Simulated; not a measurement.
# Ge2Mo (I4/mmm): reference runs

Aim: a first look at Ge2Mo with PBE, on the cell as given and on a disturbed one.

All numbers are computed with an electronic-structure code; they aren't measurements. Logs are shortened: lines on timing, memory, paths and dates and some standing lists are left out, and cuts for length are marked.

### Step 1. The crystal as given

The structure is tetragonal, space group I4/mmm (No. 139). The conventional cell has a = 3.320 Å, b = 3.320 Å, c = 8.186 Å, α = 90.00°, β = 90.00°, γ = 90.00°. Mo (site symmetry 4/mmm) is surrounded by 10 Ge at 2.70 to 2.77 Å. Ge (site symmetry 4mm) is surrounded by 5 Ge at 2.65 to 2.76 Å and 5 Mo at 2.70 to 2.77 Å.

The cell comes from a database or a generator and needn't be the stable form of this composition.

### Step 2. Single point, PBE

input.yaml reads:

```yaml
crystal:
  lattice:
    - [-1.6600964644, 1.6600964644, 4.0931896642]
    - [1.6600964644, -1.6600964644, 4.0931896642]
    - [1.6600964644, 1.6600964644, -4.0931896642]
  atoms:
    - { symbol: Mo, position: [0.0, 0.0, 0.0] }
    - { symbol: Ge, position: [0.33832571, 0.33832571, 0.0] }
    - { symbol: Ge, position: [0.66167429, 0.66167429, 0.0] }
kpoints:
  mp_grid: { grid: [11, 11, 11] }
scf:
  occupations: { method: fermi_dirac, width: 0.05 }
hamiltonian:
  xc: pbe
  pseudopotentials: { kind: all_electron, lapw: { basis_error: 0.001 } }
output:
  forces: true
  stress: true
  eigenvalues: true
  populations: true
```

Potentials or basis: all-electron LAPW, scalar-relativistic.

Run with:

```bash
$ dft run input.yaml --threads 2 --pin off --max-ram 6144MiB --backend cpu --events-out ev --progress --plain --runs-dir out
```

What it wrote:

```text
Warning: RAYON_NUM_THREADS=2 ignored (pool sized by the plan → 2); use --threads N
Mo: projections on atomic orbitals take those of the free atom 1s2 2s2 2p6 3s2 3p6 3d10 4s2 4p6 4d5 5s1, of charge +0.00 (hamiltonian.pseudopotentials.projection_atoms)
Ge: projections on atomic orbitals take those of the free atom 1s2 2s2 2p6 3s2 3p6 3d10 4s2 4p2, of charge +0.00 (hamiltonian.pseudopotentials.projection_atoms)
LAPW: plane waves up to 8.254 Å⁻¹, error target 1.0e-3 eV per atom; small_component_spin mean_spin; Ge in spheres of 1.324 Å, 22 of its electrons in bands, Dirac shells []; Mo in spheres of 1.344 Å, 30 of its electrons in bands, Dirac shells [] (how accurate: hamiltonian.pseudopotentials.lapw.basis_error, Limitations)
Engine: dft, aarch64-unknown-linux-gnu
Pseudopotentials: kind: all_electron
Pseudopotential: Mo, LAPW, valence charge 30, lapw/all_electron/scalar/gaussian/Mo, Koelling and Harmon's equation, gaussian nucleus
Pseudopotential: Ge, LAPW, valence charge 22, lapw/all_electron/scalar/gaussian/Ge, Koelling and Harmon's equation, gaussian nucleus
Functional definition: PBE
  parameter kappa = 0.804
  parameter beta = 0.06672455060314922
  exchange = pbe_x(kappa = kappa, mu = beta*pi^2/3)
  correlation = pbe_c(beta = beta)
Crystal: 3 atoms, lattice volume = 45.122 Å³
Basis set: ecut = 259.58215433994906 eV, 447 PW (Γ), FFT grids on a1+a3, a2+a3, a3, exchange–correlation at level 2
Bands: 45, of which v1, the nominal top of the filled ones, is band 37 counted from 1 (36 counted from 0)
Symmetry: 16 space group operations
Space group: I4/mmm (ITA 139), of the structure as read, at distance tolerance 3.6e-5 Å
k-points: 126 of 1331
Non-local potential: Mo, projectors of the file, none
Non-local potential: Ge, projectors of the file, none
Initial density: superposition of atomic densities (chi_scale 0.1, normalization cell, long waves kept (reshape's long-wave potential 0.00 eV rms))
Initial wavefunctions: plane waves of lowest kinetic energy (no species holds an atomic orbital)
Functional: x = pbe(κ = 0.804, μ = 0.2195149727645171), c = pbe(β = 0.06672455060314922)
iter 1 solved again at ethr=1.62e-3 eV; its pass at ethr=1.00e-1 eV (dr2=1.20e0 eV) is discarded
SCF iter   1: F=—  HF=-224411.599056 eV  |F-HF|=—  |Δ(HF+E_count)|=         —  Δρ=4.50e-2  dr2=1.20e0  ethr=1.62e-3  ⟨swp⟩=2.0  Hψ=34225  notcnv=0
preconditioner: auto → Kerker (q_TF=auto, 2.963 Å⁻¹)  [metal: Δε(μ)=0.036 eV  Ē_g=24.114 eV  σ=0.050 eV  W_gap=0.18  n_scr=14 (ndim 8)  ℏωp=35.0 eV  f_vac=0.000  D(μ)=1.14/eV (n_scr^D=10)]
SCF iter   2: F=—  HF=-224411.002250 eV  |F-HF|=—  |Δ(HF+E_count)|=   5.97e-1  Δρ=1.95e-2  dr2=3.47e-1  ethr=1.62e-3  ⟨swp⟩=2.1  Hψ=17316  notcnv=0
SCF iter   3: F=—  HF=-224410.882179 eV  |F-HF|=—  |Δ(HF+E_count)|=   1.20e-1  Δρ=1.35e-2  dr2=7.42e-2  ethr=4.69e-4  ⟨swp⟩=2.0  Hψ=17509  notcnv=0
SCF iter   4: F=—  HF=-224410.870560 eV  |F-HF|=—  |Δ(HF+E_count)|=         —  Δρ=4.88e-3  dr2=1.58e-2  ethr=1.00e-4  ⟨swp⟩=2.0  Hψ=16633  notcnv=0
the basis was enlarged: its passes take 228.7 KiB over the memory plan, 2 of 2 planned eigensolver slots
SCF iter   5: F=—  HF=-224410.866460 eV  |F-HF|=—  |Δ(HF+E_count)|=   4.10e-3  Δρ=2.83e-3  dr2=5.03e-3  ethr=2.13e-5  ⟨swp⟩=2.0  Hψ=16633  notcnv=0
SCF iter   6: F=—  HF=-224410.866556 eV  |F-HF|=—  |Δ(HF+E_count)|=   9.59e-5  Δρ=1.17e-3  dr2=1.16e-3  ethr=6.80e-6  ⟨swp⟩=2.0  Hψ=16649  notcnv=0
iter 7 solved again at ethr=4.85e-8 eV; its pass at ethr=1.56e-6 eV (dr2=3.59e-5 eV) is discarded
SCF iter   7: F=—  HF=-224410.866173 eV  |F-HF|=—  |Δ(HF+E_count)|=   3.83e-4  Δρ=2.72e-4  dr2=3.58e-5  ethr=4.85e-8  ⟨swp⟩=2.0  Hψ=28117  notcnv=0
SCF iter   8: F=—  HF=-224410.866174 eV  |F-HF|=—  |Δ(HF+E_count)|=   1.20e-6  Δρ=8.26e-5  dr2=4.57e-6  ethr=4.84e-8  ⟨swp⟩=2.0  Hψ=16628  notcnv=0
SCF iter   9: F=—  HF=-224410.866174 eV  |F-HF|=—  |Δ(HF+E_count)|=   1.05e-7  Δρ=3.34e-5  dr2=1.14e-6  ethr=6.17e-9  ⟨swp⟩=2.0  Hψ=16628  notcnv=0
SCF iter  10: F=-224410.866174 eV  HF=-224410.866174 eV  |F-HF|=1.75e-9  |Δ(HF+E_count)|=   2.02e-7  Δρ=6.95e-6  dr2=1.64e-8  ethr=1.55e-9  ⟨swp⟩=2.0  Hψ=16628  notcnv=0
SCF 1 converged in 10 iterations: F = -224410.866174 eV  dr2 = 1.64e-8
SCF converged after 10 iterations
Free energy (F): -224410.866174 eV
Harris-Foulkes:  -224410.866174 eV  (|F-HF|=1.75e-9)
Internal energy: -224410.860186 eV  (E = F + TS)
E sigma→0 (E₀):  -224410.863180 eV
Entropy (-TS):   -0.005988 eV (-1.996 meV/atom)
Fermi energy:    19.261951 eV
--- Per-component energies (eV) ---
  E_band       = -5878.377691
  E_kinetic    = 230807.849288
  E_xc         = -7715.654560
  E_electrostatic = -447503.054914  (all electrons and nuclei)
  E_smearing   = -0.005988  (= −TS)
  E_closure    = 0.000000  (closes the sum)
  E_atoms      = -224390.523059  (free atoms, spherical and without spin; not in F)
  Σ components = -224410.866174   (vs F -224410.866174, Δ=0.00e0)
  Basis errors (estimates in eV, not in F): energy 2.7e-4 per atom: plane waves 2.3e-4 (1.2e-4 summed), levels above the bands 2.9e-88, relativity 3.5e-8, radial functions 4.1e-5, core shells 2.5e-7; eigenvalues (radial functions only) 2.8e-6; not estimated: angular momenta, meshes, grids; target (lapw.basis_error) 1.0e-3; muffin-tin radii Ge 1.324 Å, Mo 1.344 Å
--- Forces (eV/Å), atoms counted from 1 ---
  atom   1  Mo    -0.00000000     0.00000000     0.00000000
  atom   2  Ge     0.00000000     0.00000000    -0.10541659
  atom   3  Ge     0.00000000     0.00000000     0.10541659
  max |Σ_I F_I| component: 3.16e-30 eV/Å
--- Stress (GPa, compression-positive) ---
        3.211154      -0.000000       0.000000
       -0.000000       3.211154      -0.000000
        0.000000      -0.000000       5.438545
  P = ⅓ Tr σ = 3.9536 GPa (39.536 kbar)
--- Band table (eV; the first three rows and the last of 126) ---
  k-point 0: bands = ["-356.3777", "-356.3777", "-356.3610", "-198.2716", "-198.2530", "-198.2440", "-198.2342", "-198.2342", "-144.4687", "-144.4682", "-91.6013", "-91.6013", "-91.6009", "-91.5998", "-91.5998", "-91.5971", "-41.5638", "-15.6780", "-15.6431", "-15.6431", "-5.4370", "-5.4352", "-5.4178", "-5.3894", "-5.3894", "-5.3545", "-5.3495", "-5.3495", "-5.3494", "-5.3042", "5.7516", "13.3595", "14.6418", "16.6649", "16.9537", "16.9537", "19.6578", "22.0647", "22.8790", "22.8918", "22.8918", "24.1624", "24.1624", "24.3797", "28.0007"]
  k-point 1: bands = ["-356.3777", "-356.3777", "-356.3610", "-198.2716", "-198.2530", "-198.2440", "-198.2342", "-198.2342", "-144.4687", "-144.4682", "-91.6013", "-91.6012", "-91.6009", "-91.5998", "-91.5998", "-91.5971", "-41.5620", "-15.6751", "-15.6563", "-15.6548", "-5.4401", "-5.4298", "-5.4196", "-5.3935", "-5.3887", "-5.3579", "-5.3530", "-5.3492", "-5.3392", "-5.3016", "5.9895", "13.5665", "14.2206", "16.4943", "16.7143", "17.5836", "18.8830", "21.1639", "22.3471", "22.9409", "23.2803", "23.4134", "25.2771", "25.9766", "29.2742"]
  k-point 2: bands = ["-356.3777", "-356.3777", "-356.3610", "-198.2716", "-198.2530", "-198.2440", "-198.2342", "-198.2342", "-144.4686", "-144.4683", "-91.6014", "-91.6011", "-91.6009", "-91.5999", "-91.5998", "-91.5972", "-41.5574", "-15.6904", "-15.6862", "-15.6678", "-5.4565", "-5.4185", "-5.4183", "-5.4003", "-5.3833", "-5.3620", "-5.3597", "-5.3399", "-5.3308", "-5.2930", "6.6766", "13.6197", "14.0189", "15.5001", "16.8880", "17.4131", "18.2532", "20.5759", "22.3251", "22.9152", "23.0287", "23.2963", "26.6658", "27.4103", "28.5298"]
  k-point 125: bands = ["-356.3777", "-356.3777", "-356.3610", "-198.2716", "-198.2530", "-198.2440", "-198.2342", "-198.2342", "-144.4685", "-144.4684", "-91.6015", "-91.6015", "-91.5997", "-91.5996", "-91.5996", "-91.5983", "-41.5626", "-15.6873", "-15.6568", "-15.6419", "-5.4955", "-5.4453", "-5.4379", "-5.4306", "-5.4300", "-5.3410", "-5.3108", "-5.3108", "-5.3049", "-5.2846", "7.5888", "9.0070", "16.2019", "17.3711", "18.4721", "18.5800", "18.7999", "18.9676", "20.1794", "22.8059", "23.8607", "26.5105", "27.5921", "27.6213", "27.8999"]
--- Löwdin populations: 3 sites ---
  site symbol       q [e]
     0     Mo     41.9492
     1     Ge     31.9692
     2     Ge     31.9692
  spilling = 0.001060 (of n_electrons = 106.000000)
```

Run time: 41 s. Hardware: 2 threads of Arm Neoverse V1, shared host; peak memory 0.76 GiB.

What came out:

```
Free energy            : -224410.8662 eV
Pressure               : 4.0 GPa
Largest force          : 0.105 eV/Å
Band gap on the k mesh : none (metal or under the smearing width)
```

Forces on the atoms (eV/Å):
```
Mo   0.000  0.000  0.000
Ge   0.000  0.000 -0.105
Ge   0.000  0.000  0.105
```

Levels at points of the mesh, in eV from the Fermi level:
| k point | band 33 | band 34 | band 35 | band 36 | band 37 | band 38 | band 39 | band 40 | band 41 | band 42 |
| --- | --- | --- | --- | --- | --- | --- | --- | --- | --- | --- |
| (0.00, 0.00, 0.00) | -4.62 | -2.60 | -2.31 | -2.31 | 0.40 | 2.80 | 3.62 | 3.63 | 3.63 | 4.90 |

### Step 3. Single point, PBE (atoms moved at random, drawn with an rms of 0.05 Å)

input.yaml, as its differences from that of step 2:

```diff
@@ -6,5 +6,5 @@
   atoms:
-    - { symbol: Mo, position: [0.0, 0.0, 0.0] }
-    - { symbol: Ge, position: [0.33832571, 0.33832571, 0.0] }
-    - { symbol: Ge, position: [0.66167429, 0.66167429, 0.0] }
+    - { symbol: Mo, position: [0.016343, -0.00538, 0.007671] }
+    - { symbol: Ge, position: [0.331691, 0.326002, -0.017636] }
+    - { symbol: Ge, position: [0.663636, 0.665488, 0.009985] }
 kpoints:
```

Potentials or basis: all-electron LAPW, scalar-relativistic.

Run with:

```bash
$ dft run input.yaml --threads 2 --pin off --max-ram 6144MiB --backend cpu --events-out ev --progress --plain --runs-dir out
```

What it wrote:

```text
Warning: RAYON_NUM_THREADS=2 ignored (pool sized by the plan → 2); use --threads N
Mo: projections on atomic orbitals take those of the free atom 1s2 2s2 2p6 3s2 3p6 3d10 4s2 4p6 4d5 5s1, of charge +0.00 (hamiltonian.pseudopotentials.projection_atoms)
Ge: projections on atomic orbitals take those of the free atom 1s2 2s2 2p6 3s2 3p6 3d10 4s2 4p2, of charge +0.00 (hamiltonian.pseudopotentials.projection_atoms)
LAPW: plane waves up to 8.383 Å⁻¹, error target 1.0e-3 eV per atom; small_component_spin mean_spin; Ge in spheres of 1.308 Å, 22 of its electrons in bands, Dirac shells []; Mo in spheres of 1.324 Å, 30 of its electrons in bands, Dirac shells [] (how accurate: hamiltonian.pseudopotentials.lapw.basis_error, Limitations)
[... 2 set-up lines as earlier in the session ...]
[... 64 lines left out ...]
  k-point 2: bands = ["-356.3715", "-356.3710", "-356.3536", "-198.2651", "-198.2465", "-198.2375", "-198.2270", "-198.2266", "-144.4786", "-144.4628", "-91.6174", "-91.6114", "-91.6028", "-91.5999", "-91.5929", "-91.5895", "-41.5548", "-15.6974", "-15.6873", "-15.6583", "-5.4598", "-5.4283", "-5.4213", "-5.3989", "-5.3877", "-5.3654", "-5.3592", "-5.3400", "-5.3333", "-5.2959", "6.6794", "13.5937", "14.0156", "15.5164", "16.8547", "17.4013", "18.2777", "20.5753", "22.3045", "22.8495", "23.0533", "23.3258", "26.6902", "27.4583", "28.5600"]
  k-point 665: bands = ["-356.3715", "-356.3710", "-356.3536", "-198.2651", "-198.2465", "-198.2375", "-198.2270", "-198.2266", "-144.4786", "-144.4628", "-91.6174", "-91.6114", "-91.6029", "-91.5998", "-91.5930", "-91.5895", "-41.5489", "-15.7793", "-15.6859", "-15.6508", "-5.4705", "-5.4442", "-5.4370", "-5.4124", "-5.3842", "-5.3545", "-5.3442", "-5.3201", "-5.3174", "-5.2930", "8.1963", "11.3804", "14.4823", "15.4905", "16.9478", "17.2744", "17.5610", "20.7745", "21.0678", "22.7308", "23.5983", "24.1482", "26.6492", "27.5362", "29.3138"]
--- Löwdin populations: 3 sites ---
  site symbol       q [e]
     0     Mo     41.9521
     1     Ge     31.9662
     2     Ge     31.9693
  spilling = 0.001060 (of n_electrons = 106.000000)
```

It took 6.4 min on 2 threads of Arm Neoverse V1, shared host; peak memory 2.4 GiB.

What came out:

| Item | Value |
| --- | --- |
| Free energy | -224410.8399 eV |
| Pressure | 4.4 GPa |
| Largest force | 0.483 eV/Å |
| Band gap on the k mesh | none (metal or under the smearing width) |

Forces on the atoms (eV/Å):
```
Mo   0.129 -0.389 -0.211
Ge   0.223  0.335 -0.115
Ge  -0.351  0.054  0.326
```
